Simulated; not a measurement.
CdI2: what changed settings do

The reference input for the program (plane-wave DFT with PAW):

```yaml
crystal:
  lattice:
    - [4.2910112908, 0.0, 0.0]
    - [-2.1455056454, 3.7161247857, 0.0]
    - [0.0, 0.0, 7.30358344]
  atoms:
    - { symbol: Cd, position: [0.0, 0.0, 0.0] }
    - { symbol: I, position: [0.33333333, 0.66666667, 0.23579085] }
    - { symbol: I, position: [0.66666667, 0.33333333, 0.76420915] }
basis:
  ecutwfc: 420
kpoints:
  mp_grid: { grid: [6, 6, 2] }
hamiltonian:
  xc: pbe
scf:
  occupations: { method: gaussian, width: 0.1 }
output:
  forces: true
  stress: true
  eigenvalues: true
```

Command:

```bash
dft run input.yaml --threads 1 --pin off --max-ram 1331MiB --backend cpu --events-out ev --progress --plain --runs-dir out
```

The run converges in 6 SCF iterations on 14 irreducible k-points: pressure 0.57 GPa, largest force 0.036 eV/Å, gap on the sampled k-points 2.40 eV.

Settings here are deliberately varied, not converged. Each trial's input is given as a difference from the reference's; energies are extrapolated to zero smearing where there is one, and pressure is positive in compression. Charged cells sit in a uniform background, and their pressures hang on that convention.

Trial 1:

```diff
 scf:
+  n_extra_bands: 2.5
+  max_iter: 76
```

The program refuses the input:

```text
Error: YAML parse error: error: line 18 column 18: invalid u64
```

Trial 2:

```diff
 basis:
-  ecutwfc: 420
+  ecutrho_ratio: 5
 kpoints:
-  mp_grid: { grid: [6, 6, 2] }
+  mp_grid: { kspacing: 0.55 }
 scf:
+  n_extra_bands: 1
+  convergence: { dr2_threshold: "1e-9 eV" }
```

The run converges in 9 SCF iterations on 8 irreducible k-points: energy 7.28 meV per atom above the reference, pressure 0.67 GPa, largest force 0.035 eV/Å, gap on the sampled k-points 2.39 eV. It warns that the SCF threshold is loose for the stress.

Trial 3:

```diff
+total_charge: -1
 basis:
-  ecutwfc: 420
+  ecutwfc: "48 Ry"
 scf:
+  max_iter: 80
+  convergence: { dr2_threshold: "1e-11 eV" }
 output:
-  stress: true
+  stress: false
```

The run converges in 13 SCF iterations on 14 irreducible k-points: largest force 1.106 eV/Å, no gap.

Trial 4:

```diff
 kpoints:
-  mp_grid: { grid: [6, 6, 2] }
+  mp_grid: { grid: [5, 5, 1], shift: [0.46, 0.72, 0.83] }
 scf:
+  lower_state_search: "off"
+  n_extra_bands: 3
```

The run converges in 7 SCF iterations on 25 irreducible k-points: energy 5.29 meV per atom below the reference, pressure 0.47 GPa, largest force 0.048 eV/Å, gap on the sampled k-points 2.60 eV. It warns that the mesh lowers the symmetry.

Timing: 4 of the runs behind this (PBE single point; inputs of 3 atoms) took 3.2 to 8.3 s of wall time each, on one thread (processor not recorded). The program was a development build.
